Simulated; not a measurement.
**LDA, PBE, PBEsol and r²SCAN on KH**

```
CELL_PARAMETERS angstrom
0.00000 2.85000 2.85000
2.85000 0.00000 2.85000
2.85000 2.85000 0.00000
ATOMIC_POSITIONS crystal
K 0.00000 0.00000 0.00000
H 0.50000 0.50000 0.50000
```

Atom numbers follow the list: K1, H2.

Conventional cell: a = 5.700 Å, b = 5.700 Å, c = 5.700 Å, α = 90.00°, β = 90.00°, γ = 90.00°. Around K (atom 1) lie 6 H at 2.85 Å. H (atom 2) has 6 K at 2.85 Å as nearest neighbours.

The cell is COD entry 9008653, as deposited and not checked against the literature; nothing was relaxed.

One fixed cell is solved with several functionals by all-electron LAPW, scalar-relativistically. A positive pressure means that the functional wants a larger cell.

The runs use a Γ-centred 7×7×7 k mesh, Fermi–Dirac smearing of 0.02 eV, basis error target 0.25 meV/atom, no spin polarisation.

Q: One of the runs gave P (GPa) = -0.31, gap over the k mesh and a high-symmetry path (eV) = 3.88, lowest level at Γ above −25 eV, from the valence-band top or, without a gap, the Fermi level (eV) = -12.79. Which setting was it?
A. r²SCAN
B. PBEsol
C. PBE
D. LDA

A: A. The full set:
```json
{"setting": "PBE", "P (GPa)": "-0.02", "gap over the k mesh and a high-symmetry path (eV)": "3.43", "lowest level at Γ above −25 eV, from the valence-band top or, without a gap, the Fermi level (eV)": "-12.41"}
{"setting": "LDA", "P (GPa)": "-1.69", "gap over the k mesh and a high-symmetry path (eV)": "3.07", "lowest level at Γ above −25 eV, from the valence-band top or, without a gap, the Fermi level (eV)": "-12.32"}
{"setting": "PBEsol", "P (GPa)": "-0.68", "gap over the k mesh and a high-symmetry path (eV)": "3.25", "lowest level at Γ above −25 eV, from the valence-band top or, without a gap, the Fermi level (eV)": "-12.33"}
{"setting": "r²SCAN", "P (GPa)": "-0.31", "gap over the k mesh and a high-symmetry path (eV)": "3.88", "lowest level at Γ above −25 eV, from the valence-band top or, without a gap, the Fermi level (eV)": "-12.79"}
```

Time and hardware: 4 timed runs behind this (inputs of 2 atoms) took 2.3 to 7.4 s of wall time each, on one thread of Arm Neoverse V1 or Intel Xeon 6975P-C (Granite Rapids). Launch command: `dft run input.yaml --threads 1 --pin off --max-ram 2048MiB --backend cpu --events-out ev --progress --plain --runs-dir out`. The hosts were shared with other jobs. The program was a development build.
